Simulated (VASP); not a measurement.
The system is RbMnF3.

```xyz
5
Lattice="4.2325 0.0000 0.0000 0.0000 4.2325 0.0000 0.0000 0.0000 4.2325" Properties=species:S:1:pos:R:3 pbc="T T T"
Rb    0.0000    0.0000    0.0000
Mn    2.1162    2.1162    2.1162
F     0.0000    2.1162    2.1162
F     2.1162    2.1162    0.0000
F     2.1162    0.0000    2.1162
```

The cell is a database's computed one.

* Program: VASP 6.6.1
* Task: single point
* Functional: PBE
* Potentials or basis: VASP PAW PBE potentials, release 64 (Rb_sv, Mn_pv, F)
* Cutoff: 520 eV
* k mesh: 6 × 6 × 6
* Occupations: fermi-dirac, width 0.05 eV
* Spin: collinear spin, ferromagnetic start
* Starting moments: [0.0, 4.0, 0.0, 0.0, 0.0] μB

On this cell: pressure 3.3 GPa; largest force zero by symmetry; net moment 5.00 μB per cell; site moments Rb +0.00; Mn +4.58; F +0.07 μB; band gap on the k mesh 1.60 eV, indirect (least direct gap 2.11 eV).

The same run follows on a disturbed copy (atoms moved at random, drawn with an rms of 0.05 Å):

```xyz
5
Lattice="4.2325 0.0000 0.0000 0.0000 4.2325 0.0000 0.0000 0.0000 4.2325" Properties=species:S:1:pos:R:3 pbc="T T T"
Rb    0.0241    0.0080   -0.0124
Mn    2.1111    2.1528    2.0901
F    -0.0130    2.1436    2.1260
F     2.0925    2.1575   -0.0026
F     2.1084    0.0180    2.1310
```

Q: What changes?

A: The energy moves by +1.2 meV/atom; pressure 3.3 GPa; largest force 0.196 eV/Å; net moment 5.00 μB per cell; site moments Rb +0.00; Mn +4.58; F +0.07 μB; band gap on the k mesh 1.60 eV, indirect (least direct gap 2.12 eV).

Forces in eV/Å, atoms in the order of the input:
```
Rb  -0.073  0.055  0.009
Mn  -0.012 -0.127  0.148
F    0.041 -0.023 -0.032
F    0.033 -0.043 -0.087
F    0.011  0.138 -0.038
```

Caveats: a cell with one magnetic atom can't hold antiferromagnetic order, which such compounds often take.

A k mesh can miss the band edges.

Run times: of two timed runs behind this (PBE single point; inputs of 5 atoms), the shorter took 92 s of wall time and the longer 7.2 min, on one MPI rank of Intel Xeon Platinum 8259CL (Skylake/Cascade Lake). Launch command: `mpirun -np 1 vasp_std > vasp.out`. The hosts were shared with other jobs.
